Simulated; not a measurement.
Straining YIn₃

The calculation used DFT r2SCAN, scalar-relativistic, plane waves, PAW. Settings: 500 eV cutoff, 12×12×12 k-mesh, Gaussian smearing of 0.10 eV, no spin polarisation.

The relaxed crystal:

```yaml
crystal:
  lattice:
    - [4.61392, 0.00000, 0.00000]
    - [0.00000, 4.61392, 0.00000]
    - [0.00000, 0.00000, 4.61392]
  atoms:
    - { symbol: Y, position: [0.00000, 0.00000, 0.00000] }
    - { symbol: In, position: [0.00000, 0.50000, 0.50000] }
    - { symbol: In, position: [0.50000, 0.00000, 0.50000] }
    - { symbol: In, position: [0.50000, 0.50000, 0.00000] }
```

Deformation: shear that moves c along a by the strain times its height over the a-b plane, the cell held and the atoms relaxed, all within the symmetry that the strain leaves. Energies are extrapolated to zero smearing. Stress is positive in compression, on the Cartesian axes of the cell above.

```
strain (%)  ΔE (meV/atom) a (Å) b (Å) c (Å)  σxx (GPa)  σyy (GPa)  σzz (GPa)  σyz (GPa)  σxz (GPa)  σxy (GPa)
      +0.0            0.0  4.614  4.614  4.614       0.00       0.00       0.00       0.00       0.00       0.00
      +1.5            0.5  4.614  4.614  4.614       0.02      -0.01       0.02       0.00      -0.47       0.00
      +3.0            2.1  4.614  4.614  4.616       0.08      -0.03       0.11       0.00      -0.93       0.00
      +4.5            4.8  4.614  4.614  4.619       0.19      -0.09       0.24       0.00      -1.36       0.00
      +6.0            8.5  4.614  4.614  4.622       0.33      -0.16       0.43       0.00      -1.76       0.00
      +9.0           18.4  4.614  4.614  4.633       0.73      -0.35       0.95       0.00      -2.64       0.00
```

Cost: 6 runs of about 36 core-minutes in all, on Arm Neoverse N1 (shared hosts).